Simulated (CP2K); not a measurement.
TiCo under changes of volume

One of the cells (13.313 Å³/atom); the others are scaled copies at fixed shape and fractional positions:

```
Co Ti
1.0
     2.98611    0.00000    0.00000
     0.00000    2.98611    0.00000
     0.00000    0.00000    2.98611
Co Ti
1 1
Direct
  0.50000 0.50000 0.50000
  0.00000 0.00000 0.00000
```

The cell comes from a database or a generator and needn't be the stable form of this composition.

| Property | Result |
| --- | --- |
| Program | CP2K 2026.2 |
| Functional | PBEsol |
| Potentials or basis | POTENTIAL_UZH Co GTH-PBE-q17; GTH_POTENTIALS Ti GTH-PBE-q12; TZVP-MOLOPT-PBE-GTH, TZVP-MOLOPT-SR-GTH basis |
| Density cutoff | 11565 eV |
| k mesh | 9 × 9 × 9 |
| Occupations | fermi-dirac, width 0.01 eV |
| Spin | collinear spin, ferromagnetic start |
| Starting moments | [2.0, 1.0] μB |

```csv
volume (Å³/atom),energy over the lowest point (meV/atom),pressure (GPa),moment (μB per cell)
12.781,0.00,0.3,0.83
13.047,2.66,-3.5,0.84
13.313,?,?,?
13.580,25.13,-9.8,0.84
13.846,43.76,-12.5,0.85
```

What does the run at 13.313 Å³/atom give?

Energy over the lowest point 11.24 meV/atom; pressure -6.8 GPa; moment 0.84 μB per cell.

Worked out: A Birch-Murnaghan fit of order 2 (a polynomial in V^(-2/3)) to the other rows has its minimum at 12.80 Å³/atom with B0 = V·E''(V) = 187 GPa. It gives 11.21 meV/atom at 13.313 Å³/atom, against the run's 11.24, and -dE/dV = -6.8 GPa, against -6.8. A straight line through the other rows of the moment, of slope 0.015 μB per Å³/atom, gives 0.84 μB, against the run's 0.84.

Energies are extrapolated to zero smearing.

Caveats: the potentials were made for another functional, which shifts forces and pressure; the basis of atomic orbitals isn't converged, which shifts pressures, moduli and gaps.

Time and hardware: 5 timed runs behind this (PBEsol single point; inputs of 2 atoms) needed 3.2 to 4.6 min of wall time each (median 3.6 min), on one thread of Intel Xeon 6975P-C (Granite Rapids). Launch command: `OMP_NUM_THREADS=1 cp2k.psmp -i tico_eos.inp -o tico_eos.out`. The hosts were shared, so the times are rough.
